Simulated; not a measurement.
Crystal: LaTe.

```
La Te
1.0
     0.00000    3.21800    3.21800
     3.21800    0.00000    3.21800
     3.21800    3.21800    0.00000
La Te
1 1
Cartesian
  0.0000 0.0000 0.0000
  3.2180 3.2180 3.2180
```

Base run:

* Program: an electronic-structure code
* Functional: LDA
* Potentials or basis: built-in PAW
* Cutoff: 420 eV (not typed: the program's choice for these potentials)
* k mesh: 7 × 7 × 7
* Occupations: fermi-dirac, width 0.05 eV
* Spin: no spin polarisation

Its results: band gap on the k mesh none (metal or under the smearing width); pressure -2.5 GPa.

Task: The run is repeated on the same cell with these changes: functional from LDA to PBE; occupations from fermi-dirac, width 0.05 eV to gaussian, width 0.011 eV. What comes out?

Result: Band gap on the k mesh none (metal or under the smearing width); pressure 1.4 GPa.

Caveats: spin-orbit coupling is left out, which moves the levels of the heavy elements (some runs); the PAW data sets come from PBE, with cores solved anew for the run's functional, which leaves a small shift of forces and pressure (some runs).

Wall time of the runs with 2 atoms in the input: PBE single point, 1.2 s; LDA band structure, 2.9 s. They ran on 2 threads of Intel Xeon 6975P-C (Granite Rapids). The times give a sense of scale, and aren't a controlled comparison. The hosts were shared with other jobs. The program was a development build.
